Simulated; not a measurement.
Theory: DFT PBE, scalar-relativistic, plane waves, PAW. All cells share a 420 eV cutoff and Γ-centred k meshes spaced at most about 0.3 Å⁻¹ (about 0.25 or finer for metals, 2π included). No spin polarisation.

All energies are static (0 K, no zero-point motion).

Compare these two cells of Rb2PbO2, each relaxed at this level.

A.

```
Rb Pb O
1.0
     3.87614    0.00000    0.00000
    -1.93807    3.35684    0.00000
     0.00000    0.00000   23.23306
Rb Pb O
4 2 4
Direct
  0.33333 0.66667 0.12582
  0.66667 0.33333 0.62582
  0.33333 0.66667 0.37418
  0.66667 0.33333 0.87418
  0.00000 0.00000 0.00000
  0.00000 0.00000 0.50000
  0.33333 0.66667 0.56131
  0.66667 0.33333 0.06130
  0.33333 0.66667 0.93869
  0.66667 0.33333 0.43870
```

B.

```
Rb Pb O
1.0
     7.69328    0.00000    0.00000
     3.84362    6.99192    0.00000
     3.55370    0.94206    9.98230
Rb Pb O
8 4 8
Direct
  0.00879 0.06725 0.17560
  0.99121 0.93275 0.82440
  0.50824 0.73159 0.49368
  0.49176 0.26841 0.50632
  0.03448 0.56718 0.14250
  0.96552 0.43282 0.85750
  0.51702 0.54826 0.16959
  0.48298 0.45175 0.83041
  0.54226 0.06020 0.12358
  0.45774 0.93980 0.87642
  0.99275 0.70292 0.52765
  0.00725 0.29708 0.47235
  0.72020 0.21430 0.01750
  0.27980 0.78570 0.98250
  0.30360 0.19269 0.00593
  0.69640 0.80731 0.99407
  0.21108 0.59410 0.64573
  0.78892 0.40590 0.35427
  0.82645 0.51464 0.62516
  0.17355 0.48536 0.37484
```

Task: Which would you expect to be lower, and how large is the difference?

Result: B is lower, by 0.31 eV/atom. A has space group P6_3/mmc (No. 194), 30.2 Å³/atom and no gap on its mesh; B has space group P-1 (No. 2), 26.8 Å³/atom and a gap of 1.89 eV. Counting O atoms around Pb and Rb (those within 1.25 times the shortest such distance or 1.15 times the sum of covalent radii; the shortest distance is added where it is long for a bond; a slash parts the counts of unlike sites), A has Rb 3, Pb 6 from 2.7 Å and B has Rb 3/4/5, Pb 3. Origin: A, invented; B, reached from a Materials Project cell.

Spin–orbit coupling, which can matter for Pb, is left out. Kohn–Sham gaps at this level usually fall short of measured ones. The missing spin–orbit coupling can work the other way here. Cells relaxed within their symmetry can be saddle points.
